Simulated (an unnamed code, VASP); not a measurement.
**One calculation of HCl, two programs**

File INCAR:

```
SYSTEM = HCl
ALGO     = Normal         ! electronic algorithm
EDIFF    = 1E-7           ! SCF threshold, eV
ENCUT    = 520            ! plane-wave cutoff, eV
GGA      = PE             ! functional
ISIF     = 2              ! what is computed and relaxed
ISMEAR   = -1             ! smearing method
LASPH    = .TRUE.         ! aspherical terms in the spheres
LCHARG   = .FALSE.        ! write CHGCAR
LREAL    = .FALSE.        ! projectors in reciprocal space
LWAVE    = .FALSE.        ! write WAVECAR
NBANDS   = 11             ! bands
NELM     = 100            ! most SCF steps
PREC     = Accurate       ! precision mode
SIGMA    = 0.05           ! smearing width, eV
```

File KPOINTS:

```
k-points
0
G
  9 9 9
  0 0 0
```

Contents of POSCAR:

```
HCl
1.0
    0.0000000000      2.7102014052      2.8925700979
    2.5480959006      0.0000000000      2.8925700979
    2.5480959006      2.7102014052      0.0000000000
Cl H
1 1
Direct
    0.5000000000      0.5000000000      0.5000000000
    0.0000000000      0.0000000000      0.0000000000
```

The input input.yaml:

```yaml
crystal:
  lattice:
    - [0.0, 2.7102014052, 2.8925700979]
    - [2.5480959006, 0.0, 2.8925700979]
    - [2.5480959006, 2.7102014052, 0.0]
  atoms:
    - { symbol: Cl, position: [0.5, 0.5, 0.5] }
    - { symbol: H, position: [0.0, 0.0, 0.0] }
hamiltonian:
  xc: pbe
  pseudopotentials: { kind: paw }
kpoints:
  mp_grid: { grid: [9, 9, 9] }
scf:
  occupations: { method: fermi_dirac, width: 0.05 }
output:
  forces: true
  stress: true
  eigenvalues: true
  write_density: true
  write_potential: true
  elf: true
  volumetric_format: npy
```

Change from the starting cell: volume scaled by 1.04.

Alike in both runs: task single point; functional PBE; k mesh 9 × 9 × 9; occupations fermi-dirac, width 0.05 eV; no spin polarisation.

|  | VASP | unnamed code |
| --- | --- | --- |
| version | VASP 6.6.1 | unnamed code |
| potentials or method | VASP PAW PBE potentials, release 64 (Cl, H) | unnamed-code PAW |
| plane-wave cutoff (eV) | 520 | 420 |
| valence electrons in the cell | 8 | 8 |

```csv
,VASP,unnamed code,unnamed code less VASP
gap on the k mesh at the Fermi level (eV),none,none,-
pressure (GPa),-9.1,-9.0,+0.07
largest component of the traceless stress (GPa),5.08,5.06,-0.018
```

A gap of «none» marks a metal or a gap that the smearing closes.

Time and hardware:

|  | VASP | unnamed code |
| --- | --- | --- |
| wall time | not given | 2.2 s |
| run on | 1 core | 2 threads |
| processor | Intel Xeon Platinum 8488C (Sapphire Rapids) | Arm Neoverse V1 |
| launch command | `mpirun -np 1 vasp_std > vasp.out` | `dft run input.yaml --threads 2 --pin off --max-ram 5120MiB --backend cpu --events-out ev --progress --plain --runs-dir out` |

Each run was timed once on a host shared with other jobs, which can slow it. A run may also have computed things that aren't shown. The unnamed code was a development build. These times show the scale of the cost.
